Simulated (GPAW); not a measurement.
Runs of GPAW 26.7.0 on Pd. It takes space group Fm-3m (No. 225, cubic). The conventional cell has a = 3.893 Å, b = 3.893 Å, c = 3.893 Å, α = 90.00°, β = 90.00°, γ = 90.00°. Pd (site symmetry m-3m) is surrounded by 12 Pd at 2.75 Å. 

```csv
task,level,potentials or basis,spin,cell,k mesh,cutoff (eV),band path,band points,spin axis theta (degrees),spin axis phi (degrees),optimizer,gap on the mesh (eV),pressure (GPa),relaxed volume (Å³/atom)
band structure,r2SCAN,"GPAW PAW data sets (gpaw-data 1.2.1), pw","SOC, no magnetisation",as given,9 × 9 × 9,600,"GXWKGLUWLK,UX",80,90,0,-,-,(c),-
band structure,r2SCAN,"GPAW PAW data sets (gpaw-data 1.2.1), pw",off,as given,12 × 12 × 12,600,"GXWKGLUWLK,UX",60,-,-,-,-,3.9,-
relaxation of cell and atoms,PBEsol+D3(BJ),"PAW data sets generated in the run's folder for this functional, pw",off,relaxed,12 × 12 × 12,600,-,-,-,-,FIRE,none,-0.1,(b)
phonons,BEEF-vdW,"GPAW PAW data sets (gpaw-data 1.2.1), pw",off,as given,12 × 12 × 12,510,"GXWKGLUWLK,UX",-,-,-,-,none,-,-
relaxation of cell and atoms,PBEsol+D4,"PAW data sets generated in the run's folder for this functional, pw",off,relaxed,12 × 12 × 12,600,-,-,-,-,BFGS,none,0.1,14.36
band structure,PBEsol,"PAW data sets generated in the run's folder for this functional, pw",off,as given,12 × 12 × 12,600,"GXWKGLUWLK,UX",80,-,-,-,-,(a),-
band structure,PBEint,"PAW data sets generated in the run's folder for this functional, pw","SOC, no magnetisation",as given,9 × 9 × 9,600,"GXWKGLUWLK,UX",100,0,0,-,-,-0.4,-
band structure,SCAN,"GPAW PAW data sets (gpaw-data 1.2.1), pw","SOC, no magnetisation",as given,9 × 9 × 9,600,"GXWKGLUWLK,UX",100,0,0,-,-,1.1,-
relaxation of cell and atoms,RPBE,"the program's PAW data sets (release 1.2.1) made for this functional, pw",off,relaxed,12 × 12 × 12,600,-,-,-,-,BFGS,none,0.0,15.76
```

Alike in all rows: smearing fermi-dirac 0.05 eV.

Fill in the values left out.

(a) -2.5; (b) 14.09; (c) 3.6.

Caveats: the PAW data sets were made with another functional, which shifts forces and pressure a little (some runs); spin-orbit coupling was added after a scalar SCF, so levels and gaps hold it while energy, forces, pressure and moments don't (some runs); this program's spin-orbit splittings come out too wide for heavy elements (some runs); the real-space grid changes only in steps as the cell moves (some runs); pairwise dispersion overbinds metals, which lowers pressure and volume (some runs); phonon bands are interpolated from a small supercell (some runs).

A k mesh can miss the band edges, and rows without SOC leave out spin-orbit coupling on Pd.

A gap of «none» marks a metal or a gap under the smearing width.

Runs at the PBE level aren't shown here.

Timing: 9 timed runs behind this needed 21 s to 17 min of wall time each (median 38 s), on one thread of Arm Neoverse N1 or Arm Neoverse V1. Among them: PBEsol band structure, 21 s; PBEint band structure, 23 s; RPBE cell relaxation, 38 s; r2SCAN band structure (2 runs), 35 to 46 s each; PBEsol+D3(BJ) cell relaxation, 1.9 min; BEEF-vdW phonon run, 17 min. The times give a sense of scale, and aren't a controlled comparison. The hosts were shared with other jobs, which can slow a run.
